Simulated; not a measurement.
Polymorphs of Li₃As

Computed with DFT PBE, scalar-relativistic, plane waves, PAW. All cells share a 420 eV cutoff and Γ-centred k meshes spaced at most 0.3 Å⁻¹ (0.19 for metals, 2π included).

All energies are static (0 K, no zero-point motion). The comparison covers the computed candidates alone. The k mesh leaves about 4 meV/atom of noise in metals. No run is spin-polarised.

```csv
#,started from,space group,atoms,V (Å³/atom),ΔE (meV/atom),gap on mesh (eV),rattle test
1,database cell,P6_3/mmc (No. 194),8,16.1,0,0.65,-
2,"TiAl3 (D0_22) type, changed",Fm-3m (No. 225),4,14.4,23,1.17,returns
3,A15 type,Pm-3n (No. 223),8,14.8,54,0.92,returns
4,anti-ReO3 type,Pm-3m (No. 221),4,29.4,222,1.57,-
5,Cu3Au (L1_2) type,Pm-3m (No. 221),4,15.4,250,0.00,-
```

The lowest structure: Space group P6_3/mmc (No. 194), hexagonal, a = 4.364 Å, c = 7.792 Å. Li on Wyckoff site b (2 atoms of the primitive cell) is coordinated by 3 As at 2.52 Å and 6 Li at 2.83 Å; Li on Wyckoff site f (4 atoms of the primitive cell) is coordinated by 1 Li at 2.58 Å, 1 As at 2.61 Å, 3 As at 2.83 Å and 6 Li at 2.83–2.84 Å; As is coordinated by 5 Li at 2.52–2.61 Å and 6 Li at 2.83 Å. Its energy against the elements is -0.720 eV/atom. Energies over the elements count from the lowest elemental structures computed at the same level, with no empirical corrections.

```
Li As
1.0
     4.36432    0.00000    0.00000
    -2.18216    3.77961    0.00000
     0.00000    0.00000    7.79185
Li As
6 2
Direct
  0.00000 0.00000 0.25000
  0.00000 0.00000 0.75000
  0.33333 0.66667 0.58463
  0.66667 0.33333 0.08463
  0.33333 0.66667 0.91537
  0.66667 0.33333 0.41537
  0.33333 0.66667 0.25000
  0.66667 0.33333 0.75000
```

The second: Space group Fm-3m (No. 225), cubic, a = 6.131 Å. Li on Wyckoff site b (1 atom of the primitive cell) has 8 Li at 2.65 Å and 6 As at 3.07 Å; around Li on Wyckoff site c (2 atoms of the primitive cell) lie 4 As at 2.65 Å, 4 Li at 2.65 Å and 6 Li at 3.07 Å; As is coordinated by 8 Li at 2.65 Å and 6 Li at 3.07 Å.

Task: Which structure would take over first under pressure, if all were incompressible?

Result: Number 2, Fm-3m (No. 225), has the least ΔE/ΔV: 23 meV/atom over 16.07 − 14.41 Å³/atom, about 2.2 GPa. This crude estimate ignores compression.

Cost: 11 of the runs behind this needed 3.1 to 37 s of wall time each (median 5.2 s), on 1 to 2 threads of Intel Xeon 6975P-C (Granite Rapids), where recorded. Some hosts were shared, and the program was a development build.
